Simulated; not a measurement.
## How fast does Si move in SiC?

Computed with an electronic-structure code, DFT PBE, scalar-relativistic, plane waves, PAW. (420 eV cutoff, 2×2×2 k-mesh, Gaussian smearing of 0.02 eV, no spin polarisation)

Host crystal, relaxed:

```
Si C
1.0
     3.09194    0.00000    0.00000
    -1.54597    2.67770    0.00000
     0.00000    0.00000    5.07429
Si C
2 2
Direct
  0.33333 0.66667 0.49958
  0.66667 0.33333 0.99958
  0.33333 0.66667 0.87542
  0.66667 0.33333 0.37542
```

In a supercell of 32 host sites, interstitial Si hops to an equivalent place, moving 2.54 Å. Climbing-image nudged elastic band at fixed cell; the order of the saddle wasn't checked, and the small cell leaves errors of about a tenth of an eV.

| image | path (Å) | E − E(0) (eV) |
| --- | --- | --- |
| 0 | 0.00 | 0.000 |
| 1 | 1.26 | 0.623 |
| 2 | 2.52 | 0.899 |
| 3 | 3.36 | 0.008 |
| 4 | 4.20 | 0.000 |

Q: What are the barriers forward and back, and what attempt frequency does the shape suggest?

A: Forward 0.90 eV, back 0.90 eV, the ends being level. For a sinusoidal profile E_b sin²(πx/l), with the Si atom alone moving, ν = (1/l)√(E_b/2m) = 4.9×10¹² s⁻¹, within an order of magnitude of the customary 10¹³ s⁻¹; a true prefactor needs the vibrations at the minimum and at the saddle.

Q: With ν = 10¹³ s⁻¹, give the forward jump rate along this one path, the wait 1/k for that jump, the diffusivity D ≈ l²k and the distance √(Dt) covered in an hour at 300, 600 and 1000 K, taking the host as solid throughout.

A: k = ν exp(−E_b/k_BT):
```tsv
T (K)	k (1/s)	wait (s)	D (cm²/s)	√(Dt) in 1 h (nm)
300	7.8×10⁻³	128	5.0×10⁻¹⁸	1.3
600	2.8×10⁵	3.6×10⁻⁶	1.8×10⁻¹⁰	8047
1000	2.9×10⁸	3.4×10⁻⁹	1.9×10⁻⁷	2.6×10⁵
```

D = l²k holds for six equivalent jumps in three dimensions (z l²k/6) and is a scale otherwise. Long-range transport needs a connected net of such jumps, and traps slow it. D is that of an interstitial already there; self-diffusion in the crystal is slower by the defects' share of the sites. An error of 0.1 eV in the barrier changes k by a factor of 48 at 300 K and 3.2 at 1000 K.

Cost: 1 run of about 23 core-minutes, on Arm Neoverse V1 (shared hosts).